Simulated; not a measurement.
**What a change of settings does to a run on ZnNi**

The cell is the one relaxed in the Materials Project (mp-1486), not relaxed further here; entries there can be hypothetical.

First run: DFT, PBE, PAW with the program's default frozen-core files, scalar-relativistic.

Command: `dft run input.yaml --threads 1 --pin off --max-ram 2048MiB --backend cpu --events-out ev --progress --plain --runs-dir out` The run took 3.8 s on 1 thread of AMD EPYC 7R43 64-Core Processor (Zen 3) (shared host), peak memory 0.43 GiB.

```yaml
crystal:
  lattice:
    - [2.889128, 0.0, 0.0]
    - [0.0, 2.889128, 0.0]
    - [0.0, 0.0, 2.889128]
  atoms:
    - { symbol: Zn, position: [0.5, 0.5, 0.5] }
    - { symbol: Ni, position: [0.0, 0.0, 0.0] }
kpoints:
  mp_grid: { grid: [13, 13, 13] }
  band_path:
    path:
      - [0.0, 0.0, 0.0]
      - [0.0, 0.5, 0.0]
      - [0.5, 0.5, 0.0]
      - [0.0, 0.0, 0.0]
      - [0.5, 0.5, 0.5]
      - [0.0, 0.5, 0.0]
      - [0.5, 0.5, 0.5]
      - [0.5, 0.5, 0.0]
    npoints: 5
scf:
  occupations: { method: fermi_dirac, width: 0.08 }
hamiltonian:
  xc: pbe
  pseudopotentials: { kind: paw }
output:
  forces: true
  stress: true
  eigenvalues: true
  efg: { contact_densities: true }
```

Result: converged; pressure 0.31 GPa; no gap on the k mesh; 6 SCF iterations.

Spin polarisation is left out, and whether a magnetic state lies lower isn't shown here.

A second input differs as follows:

```diff
@@ -22,4 +22,5 @@
 scf:
   occupations: { method: fermi_dirac, width: 0.08 }
+  max_iter: 5
 hamiltonian:
   xc: pbe
```

What is wrong with it, and what does the program do?

The fault is too few SCF iterations. The run did not converge (5 SCF iterations). The log ends:
```
preconditioner: auto → none  [metal: Δε(μ)=0.028 eV  Ē_g=11.281 eV  σ=0.080 eV  W_gap=0.09  n_scr=6 (ndim 8)  ℏωp=35.5 eV  f_vac=0.000  D(μ)=1.24/eV (n_scr^D=6)  sad-step TF]
SCF iter   2: F=—  HF=-9159.238015 eV  |F-HF|=—  |Δ(HF+E_count)|=   4.18e-4  Δρ=3.42e-3  dr2=2.27e-3  ethr=1.28e-5  ⟨swp⟩=2.1  Hψ=2935  notcnv=0
SCF iter   3: F=—  HF=-9159.237772 eV  |F-HF|=—  |Δ(HF+E_count)|=   2.43e-4  Δρ=7.75e-4  dr2=8.46e-5  ethr=7.57e-6  ⟨swp⟩=3.5  Hψ=8969  notcnv=0
SCF iter   4: F=—  HF=-9159.237754 eV  |F-HF|=—  |Δ(HF+E_count)|=   1.79e-5  Δρ=2.24e-4  dr2=7.65e-6  ethr=2.82e-7  ⟨swp⟩=2.2  Hψ=6722  notcnv=0
SCF iter   5: F=—  HF=-9159.237752 eV  |F-HF|=—  |Δ(HF+E_count)|=   2.33e-6  Δρ=4.03e-5  dr2=2.47e-7  ethr=2.55e-8  ⟨swp⟩=1.9  Hψ=5034  notcnv=0
Error: did not converge after 5 iterations: dr2 = 2.47e-7 (threshold 1.00e-7), under the density mixer `msr1`, which `scf.mixing.algorithm: auto` chose by the deck's other keys (type `scf.mixing.algorithm: msr1` to keep it); raise `scf.max_iter`, which need not help a stalled SCF, or adjust the mixing (`scf.mixing`) or, under a smearing, its width (`scf.occupations.width`, in either direction: another width is another result); this SCF holds its density and magnetisation to the symmetry operations that it keeps, and cannot end on a state that breaks one of them: if the state sought breaks one, re-run with `crystal.symmetry.detect: false`, without `crystal.symmetry.time_reversal: true`, on a non-collinear deck whose state breaks time reversal, with `crystal.symmetry.time_reversal: false` beside it (there exact exchange or a DFT+U term alone can polarise the run; a magnetic state wants starting moments), where the deck allows it (that run may end on another state, and need not converge either); this run sums exchange and correlation on more points than the dense box has (`basis.xc_grid`), where a deck that converges on the dense box may not converge: try another level (where the key is left out runs that use forces, runs that use the stress, dielectric runs by a finite field, finite-displacement phonons, runs of phonons.displacement_patterns under a GGA or a meta-GGA, phonons by method: dfpt, dielectric runs by the response, runs on support functions, runs on PAW files under a meta-GGA or a hybrid on one, runs at kind: all_electron or under a hybrid on a GGA, runs under a text's formulas of a gradient, and runs on PAW files that evaluate rPW86 or Becke's exchange or LYP's correlation can take a finer level, which can go by the root key accuracy; a number is taken as typed), or, where it is served, `1`, the dense box, on which forces and the stress change with where the atoms sit on the grid; a lower level also moves a field's Born charges, by the response (dielectric, § Limitations, in the input reference) or by a finite field; under a meta-GGA, try another mixer (`scf.mixing.algorithm: anderson` or `broyden`); mind that the stability of the state on which such a run converges can go unchecked at the default of `scf.lower_state_search`; see `basis.xc_grid`, Limitations — the other mixer that `auto` picks from is left to try (`scf.mixing.algorithm: broyden`); it can need more iterations, either can converge an SCF that the other leaves open, and the two can end on different states; the input reference at `scf.mixing.algorithm` says more, and from which start to try it
```
